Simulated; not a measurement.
# SrC2: what changed settings do

All trials start from this input:

```yaml
crystal:
  lattice:
    - [-2.05715, 2.05715, 3.383]
    - [2.05715, -2.05715, 3.383]
    - [2.05715, 2.05715, -3.383]
  atoms:
    - { symbol: Sr, position: [0.0, 0.0, 0.0] }
    - { symbol: C, position: [0.412, 0.412, 0.0] }
    - { symbol: C, position: [0.588, 0.588, 0.0] }
basis:
  ecutwfc: 420
kpoints:
  mp_grid: { grid: [6, 6, 6] }
hamiltonian:
  xc: pbe
scf:
  occupations: { method: gaussian, width: 0.1 }
output:
  forces: true
  stress: true
  eigenvalues: true
```

Command:

```bash
dft run input.yaml --threads 1 --pin off --max-ram 1331MiB --backend cpu --events-out ev --progress --plain --runs-dir out
```

The run converges in 7 SCF iterations on 30 irreducible k-points: pressure 7.05 GPa, largest force 6.554 eV/Å, gap on the sampled k-points 1.94 eV.

The inputs are trials, many of them unsound on purpose. Their numbers show the effect of the settings and aren't properties of the material. Each trial's input is given as a difference from the reference's; energies are extrapolated to zero smearing where there is one, and pressure is positive in compression. Charged cells sit in a uniform background, and their pressures hang on that convention.

Trial 1:

```diff
 hamiltonian:
-  xc: pbe
+  xc: revpbe
```

The run converges in 7 SCF iterations on 30 irreducible k-points: pressure 8.81 GPa, largest force 6.783 eV/Å, gap on the sampled k-points 2.02 eV. Forces of revPBE on these PAW sets can be off by 10 %.

Trial 2:

```diff
 scf:
-  occupations: { method: gaussian, width: 0.1 }
+  occupations: { method: fermi_dirac, width: "3000 K" }
+  convergence: { dr2_threshold: "1e-4 eV" }
+accuracy: medium
```

The run converges in 6 SCF iterations on 30 irreducible k-points: energy 1.31 meV per atom above the reference, pressure 7.03 GPa, largest force 6.565 eV/Å. It warns that the SCF threshold is loose for the forces; that the SCF threshold is loose for the stress.

Trial 3:

```diff
 kpoints:
-  mp_grid: { grid: [6, 6, 6] }
+  mp_grid: { grid: [2, 2, 2] }
+accuracy: high
```

The run converges in 8 SCF iterations on 4 irreducible k-points: energy 33.7 meV per atom above the reference, pressure 7.73 GPa, largest force 6.350 eV/Å, gap on the sampled k-points 1.91 eV.

Trial 4:

```diff
 crystal:
   lattice:
-    - [-2.05715, 2.05715, 3.383]
-    - [2.05715, -2.05715, 3.383]
-    - [2.05715, 2.05715, -3.383]
+    - [-2.1410200099, 2.1048931312, 3.4593775229]
+    - [2.0485557643, -1.8862954947, 3.2702256013]
+    - [2.1212595499, 1.8665350348, -3.3264516796]
 basis:
-  ecutwfc: 420
+  ecutwfc: "24 Ry"
+  ecutrho_ratio: 2.5
 kpoints:
-  mp_grid: { grid: [6, 6, 6] }
+  mp_grid: { grid: [2, 2, 2], shift: [0, 0, 0.5] }
 scf:
-  occupations: { method: gaussian, width: 0.1 }
+  occupations: { method: tetrahedron_uncorrected }
+  mixing: { beta: 0.14 }
+  initial_density: { chi_scale: 0, normalization: atom }
+  max_iter: 59
```

The program refuses the input:

```text
Error: YAML parse error: error: line 12 column 18: invalid u32
```

Next try, with these keys changed back:

```diff
 basis:
-  ecutrho_ratio: 2.5
```

The run converges in 8 SCF iterations on 4 irreducible k-points: energy 68.5 meV per atom above the reference, pressure 9.57 GPa, largest force 7.263 eV/Å, gap on the sampled k-points 2.81 eV. It warns that the printed bands weren't solved further after the SCF; that the cutoff lies under the recommended one, 420 eV for these potentials.

Trial 5:

```diff
 basis:
-  ecutwfc: 420
+  ecutwfc: "30 Ry"
 kpoints:
-  mp_grid: { grid: [6, 6, 6] }
+  mp_grid: { grid: [2, 2, 2], shift: [0.25, 0.25, 0.25] }
 hamiltonian:
-  xc: pbe
+  xc: r2scan
 scf:
-  occupations: { method: gaussian, width: 0.1 }
+  occupations: { method: cold, width: "0.02 Ry" }
```

The run converges in 6 SCF iterations on 2 irreducible k-points: pressure 6.17 GPa, largest force 6.037 eV/Å, gap on the sampled k-points 3.72 eV. It warns that the cutoff lies under the recommended one, 500 eV for these potentials.

Trial 6:

```diff
 scf:
+  max_iter: 4
```

The run stops unconverged after 4 SCF iterations:

```text
Error: did not converge after 4 iterations: dr2 = 3.68e-5 (threshold 1.00e-7), under the density mixer `msr1`, which `scf.mixing.algorithm: auto` chose by the deck's other keys (type `scf.mixing.algorithm: msr1` to keep it); raise `scf.max_iter`, which need not help a stalled SCF …
```

Trial 7:

```diff
+total_charge: 0.5
 kpoints:
-  mp_grid: { grid: [6, 6, 6] }
+  mp_grid: { grid: [4, 4, 4] }
 hamiltonian:
-  xc: pbe
+  xc: pbesol
```

The run converges in 8 SCF iterations on 13 irreducible k-points: pressure 12.08 GPa (with the neutralising background of the charged cell), largest force 6.832 eV/Å, no gap.

Trial 8:

```diff
 crystal:
   lattice:
-    - [-2.05715, 2.05715, 3.383]
-    - [2.05715, -2.05715, 3.383]
-    - [2.05715, 2.05715, -3.383]
+    - [-2.05715, 2.05715, 3.383]
+    - [2.05715, -2.05715, 3.383]
+    - [0.0, 0.0, 6.766]
 basis:
-  ecutwfc: 420
+  ecutwfc: "9 Ha"
 kpoints:
-  mp_grid: { grid: [6, 6, 6] }
+  mp_grid: { grid: [2, 2, 2] }
 hamiltonian:
-  xc: pbe
+  xc: pw92
 scf:
+  max_iter: 81
```

The program refuses the input:

```text
Error: invalid value for `crystal.lattice`: the lattice is degenerate (Ω = 0 Å³): its volume is under 1e-10 Å³
```

Next try, with these keys changed back:

```diff
 crystal:
   lattice:
-    - [-2.05715, 2.05715, 3.383]
-    - [2.05715, -2.05715, 3.383]
-    - [0.0, 0.0, 6.766]
+    - [-2.05715, 2.05715, 3.383]
+    - [2.05715, -2.05715, 3.383]
+    - [2.05715, 2.05715, -3.383]
```

The run converges in 6 SCF iterations on 4 irreducible k-points: pressure 3.14 GPa (unreliable at so low a cutoff), largest force 5.938 eV/Å (unreliable too), gap on the sampled k-points 1.62 eV. It warns that the cutoff lies under the recommended one, 420 eV for these potentials.

Trial 9 (strained):

```diff
 crystal:
   lattice:
-    - [-2.05715, 2.05715, 3.383]
-    - [2.05715, -2.05715, 3.383]
-    - [2.05715, 2.05715, -3.383]
+    - [-1.941119054, 1.9518886078, 3.3716746263]
+    - [2.4775195345, -1.8032005564, 3.6074365605]
+    - [1.9608606605, 1.8229421629, -3.2812597209]
+total_charge: 2
 basis:
-  ecutwfc: 420
+  ecutwfc: 260
 kpoints:
-  mp_grid: { grid: [6, 6, 6] }
+  mp_grid: { kspacing: 1.4 }
 scf:
-  occupations: { method: gaussian, width: 0.1 }
+  occupations: { method: gaussian, width: 0.13 }
+  eigensolver: { kind: davidson, full_accuracy: true }
+  max_iter: 89
```

The run converges in 10 SCF iterations on 8 irreducible k-points: pressure 32.28 GPa (with the neutralising background of the charged cell), largest force 5.496 eV/Å, no gap. It warns that the cutoff lies under the recommended one, 420 eV for these potentials.

Trial 10:

```diff
 basis:
-  ecutwfc: 420
+  ecutwfc: "24 Ha"
 hamiltonian:
+  pseudopotentials: { kind: nc }
```

The run converges in 8 SCF iterations on 30 irreducible k-points: pressure 7.18 GPa (unreliable at so low a cutoff), largest force 6.615 eV/Å (unreliable too), gap on the sampled k-points 1.92 eV. It warns that the cutoff lies under the recommended one, 1116 eV for these potentials.

Time and hardware: 11 of the runs behind this (inputs of 3 atoms; 1 unconverged or failed) lasted 1.4 to 7.6 s of wall time each (median 3.4 s), on one thread (processor not recorded). Among them: PBEsol single point, 3.2 s; revPBE single point, 3.4 s; PBE single point (6 runs), 1.4 to 7.6 s each; r2SCAN single point, 3.8 s. This isn't a like-for-like benchmark. The program was a development build.
